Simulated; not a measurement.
The following input was run with an electronic-structure code.

```yaml
crystal:
  lattice:
    - [3.9524370051, 0.0, 0.0]
    - [-1.9762185025, 3.4229108532, 0.0]
    - [0.0, 0.0, 6.9171101031]
  atoms:
    - { symbol: Si, position: [0.66666667, 0.33333333, 0.8709727333] }
    - { symbol: Si, position: [0.33333333, 0.66666667, 0.3821837666] }
    - { symbol: Ge, position: [0.66666667, 0.33333333, 0.4964051464] }
    - { symbol: Ge, position: [0.33333333, 0.66666667, 0.0004363537] }
basis:
  ecutwfc: 420
kpoints:
  mp_grid: { grid: [12, 12, 6] }
hamiltonian:
  xc: pbesol
scf:
  occupations: { method: gaussian, width: 0.05 }
output:
  forces: true
  stress: true
  eigenvalues: true
```

Run as
```bash
dft run input.yaml --threads 1 --pin off --max-ram 1331MiB --backend cpu --events-out ev --progress --plain --runs-dir out
```

Computed with DFT PBEsol, scalar-relativistic, plane waves, PAW.

From the run's log, abridged:

```
Pseudopotentials: kind: paw
Pseudopotential: Si, paw, valence charge 4, recommended cutoff 420 eV (normal)
Pseudopotential: Ge, paw, valence charge 14, recommended cutoff 420 eV (normal)
Functional definition: PBEsol
Crystal: 4 atoms, lattice volume = 93.580 Å³
Basis set: ecut = 420 eV, 1835 PW (Γ), exchange–correlation on 54×54×96 points (8 copies of the dense FFT grid, shifted against one another)
Bands: 22, of which v1, the nominal top of the filled ones, is band 18 counted from 1 (17 counted from 0)
Symmetry: 6 space group operations
Space group: P3m1 (ITA 156), of the structure as read, at distance tolerance 4.5e-5 Å
k-points: 100 of 864 (time reversal used)
Initial density: superposition of atomic densities (neutral atoms: chi_scale 0, normalization atom), corrected by the library's trained network
Initial wavefunctions: pseudopotential atomic-orbital guess
Functional: x = pbesol(κ = 0.804, μ = 0.12345679), c = pbesol(β = 0.046)
SCF iter   1: F=—  HF=-9749.550415 eV  |F-HF|=—  |Δ(HF+E_count)|=         —  Δρ=2.91e-3  dr2=1.23e-2  ethr=1.77e-3  ⟨swp⟩=6.0  Hψ=10795  notcnv=0
SCF iter   2: F=—  HF=-9749.546914 eV  |F-HF|=—  |Δ(HF+E_count)|=   3.50e-3  Δρ=1.78e-3  dr2=4.47e-3  ethr=3.40e-5  ⟨swp⟩=1.0  Hψ=3004  notcnv=0
SCF iter   3: F=—  HF=-9749.546346 eV  |F-HF|=—  |Δ(HF+E_count)|=   5.68e-4  Δρ=8.18e-4  dr2=2.89e-4  ethr=1.24e-5  ⟨swp⟩=2.0  Hψ=4000  notcnv=0
SCF iter   4: F=—  HF=-9749.545947 eV  |F-HF|=—  |Δ(HF+E_count)|=   3.99e-4  Δρ=3.52e-4  dr2=9.95e-5  ethr=8.02e-7  ⟨swp⟩=2.1  Hψ=3652  notcnv=0
SCF iter   5: F=—  HF=-9749.545980 eV  |F-HF|=—  |Δ(HF+E_count)|=   3.23e-5  Δρ=2.67e-4  dr2=3.19e-5  ethr=2.76e-7  ⟨swp⟩=2.0  Hψ=3998  notcnv=0
SCF iter   6: F=—  HF=-9749.545943 eV  |F-HF|=—  |Δ(HF+E_count)|=   3.69e-5  Δρ=9.10e-5  dr2=4.10e-6  ethr=8.86e-8  ⟨swp⟩=2.9  Hψ=3906  notcnv=0
SCF iter   7: F=—  HF=-9749.545939 eV  |F-HF|=—  |Δ(HF+E_count)|=   3.97e-6  Δρ=1.82e-5  dr2=1.66e-7  ethr=1.14e-8  ⟨swp⟩=2.0  Hψ=3992  notcnv=0
SCF iter   8: F=-9749.545939 eV  HF=-9749.545939 eV  |F-HF|=1.37e-8  |Δ(HF+E_count)|=   8.76e-8  Δρ=3.61e-6  dr2=7.32e-9  ethr=2.78e-10  ⟨swp⟩=4.8  Hψ=9168  notcnv=0
SCF 1 converged in 8 iterations: F = -9749.545939 eV  dr2 = 7.32e-9
SCF converged after 8 iterations
Free energy (F): -9749.545939 eV
Harris-Foulkes:  -9749.545939 eV  (|F-HF|=1.37e-8)
Internal energy: -9749.545938 eV  (E = F + TS)
E sigma→0 (E₀):  -9749.545938 eV
Entropy (-TS):   -0.000001 eV ( 0.000 meV/atom)
Fermi energy:    6.576078 eV
--- Per-component energies (eV) ---
  E_band       = -340.423816
  E_kinetic    = 298.300706
  E_local      = -5442.415334  (includes V_loc(G=0)·N_el)
  E_nonlocal   = 891.249878
  E_hartree    = 2382.051004
  E_xc         = -256.681396
  E_vxc        = -219.745031  (∫ρ·V_xc dr)
  E_paw        = -4956.016326  (= ΣΔE_a)
  E_vpaw       = -631.921475  (= ΣTr[D̂ρ^β])
  E_aug_tail   = 0.000708  (compensation charges beyond the density's cutoff)
  E_ewald      = -2667.934171
  E_core_change = 1.898994  (= ΣΔE_core)
  E_smearing   = -0.000001  (= −TS)
--- Forces (eV/Å), atoms counted from 1 ---
  atom   1  Si     0.00000000     0.00000000    -0.03882417
  atom   2  Si     0.00000000     0.00000000    -0.86242597
  atom   3  Ge     0.00000000     0.00000000     0.68131990
  atom   4  Ge     0.00000000     0.00000000     0.21993162
--- Stress (GPa, compression-positive) ---
       -2.863358       0.000000       0.000000
        0.000000      -2.863358       0.000000
        0.000000       0.000000     -11.476085
  P = ⅓ Tr σ = -5.7343 GPa (-57.343 kbar)
--- Band table (eV; the first three rows and the last of 100) ---
  k-point 0: bands = ["-18.0969", "-18.0929", "-18.0929", "-18.0715", "-18.0715", "-17.9111", "-17.9066", "-17.9066", "-17.8867", "-17.8867", "-5.5087", "-3.9175", "-0.2853", "5.2722", "5.2722", "6.2951", "6.4587", "6.4587", "6.6865", "7.0876", "8.7858", "8.8776"]
  k-point 1: bands = ["-18.0969", "-18.0929", "-18.0929", "-18.0715", "-18.0715", "-17.9111", "-17.9066", "-17.9066", "-17.8867", "-17.8867", "-5.4422", "-4.0890", "0.0415", "4.8848", "5.3228", "5.3228", "6.3549", "6.3549", "7.1540", "8.0604", "8.7190", "8.9935"]
  k-point 2: bands = ["-18.0969", "-18.0929", "-18.0929", "-18.0715", "-18.0715", "-17.9111", "-17.9066", "-17.9066", "-17.8867", "-17.8867", "-5.2531", "-4.4579", "0.8796", "3.3906", "5.4593", "5.4593", "6.1218", "6.1218", "7.3429", "8.1639", "9.2837", "9.2837"]
  k-point 99: bands = ["-18.0947", "-18.0911", "-18.0906", "-18.0705", "-18.0698", "-17.9090", "-17.9058", "-17.9057", "-17.8850", "-17.8840", "-2.5789", "-2.3154", "-1.1274", "-0.9148", "2.1723", "2.5157", "4.4985", "4.5862", "7.4060", "7.5807", "9.9642", "10.0845"]
```

The calculation finished and met its thresholds.

Cost: the PBEsol single point behind this (4 atoms in its input) needed 30 s (wall time) on one thread (processor not recorded). The program was a development build.
